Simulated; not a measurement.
# Field gradients of Ir₂Pb₂O₇ from run to run

Cell of run 1: a computed structure from the Materials Project (it need not be an observed phase), taken as it stands.

Space group Fd-3m:1 (No. 227); a = 10.2971 Å.

| site | Wyckoff | site symmetry | x | y | z |
| --- | --- | --- | --- | --- | --- |
| Ir | 16c | .-3m | 0.6250 | 0.3750 | 0.8750 |
| Pb | 16d | .-3m | 0.1250 | 0.3750 | 0.8750 |
| O9 | 48f | 2.mm | 0.5000 | 0.5000 | 0.2054 |
| O21 | 8b | -43m | 0.2500 | 0.2500 | 0.7500 |

One atom of each set is listed; the run and its k-mesh use a cell of 22 atoms with edges of 7.28, 7.28, 7.28 Å.

Relaxed positions (PBE, cell held):

Ir (0.6250, 0.3750, 0.8750)
Pb (0.1250, 0.3750, 0.8750)
O9 (0.5000, 0.5000, 0.2037)
O21 (0.2500, 0.2500, 0.7500)

All runs are DFT with the program (plane waves and PAW, scalar-relativistic unless spin–orbit coupling is named, Γ-centred meshes, Fermi–Dirac smearing where given) in this cell.

Run 1: PBE, atoms as given; 420 eV, 4×4×4 k-points, smearing 0.01 eV.
Run 2: r2SCAN, atoms as given; 500 eV, 4×4×4 k-points, smearing 0.01 eV.
Run 3: PBE, atoms relaxed; 420 eV, 4×4×4 k-points, smearing 0.01 eV.
Run 4: r2SCAN, at the relaxed atoms; 500 eV, 4×4×4 k-points, smearing 0.01 eV.

| run | Ir V_zz (η) | Pb V_zz (η) | O9 V_zz (η) |
| --- | --- | --- | --- |
| 1 | -3.84 (0.00) | -25.5 (0.00) | 6.15 (0.77) |
| 2 | -2.56 (0.00) | -24.4 (0.00) | 5.87 (0.80) |
| 3 | ? | ? | ? |
| 4 | -2.76 (0.00) | -25.7 (0.00) | 6.05 (0.75) |

V_zz in 10²¹ V/m²; 3 of the 4 sets of like atoms are followed.

Q: Estimate the row of run 3.

A: Ir: -3.91 (0.00); Pb: -26.8 (0.00); O9: 6.30 (0.72). It lies nearest to run 4, from whose tensors on these sites it differs by 1.15 at most (largest principal value of the difference, on Ir). Taken one at a time, the positions of the atoms (as given or relaxed) move the tensors on these sites by up to 1.31 (largest principal value of the change, on Pb), the functional (r2SCAN with its higher cutoff) by 1.28 (Ir).

Leaving out spin–orbit coupling shifts gradients on Ir and Pb by a few per cent in wide-gap crystals, and can shift them far more where the calculated gap is small or absent, as here. In runs 1, 2, 3, 4 the gap is small for the k-mesh or the smearing, and small gradients can still move by 0.1 × 10²¹ V/m² or more.

Run times: 4 timed runs behind this (inputs of 22 atoms) took 19 to 42 s of wall time each, on 4 threads of Arm Neoverse N1. Launch command: `dft run input.yaml --threads 4 --pin off --max-ram 8192MiB --backend cpu --events-out ev --progress --plain --runs-dir out`. The hosts were shared, and the program was a development build.
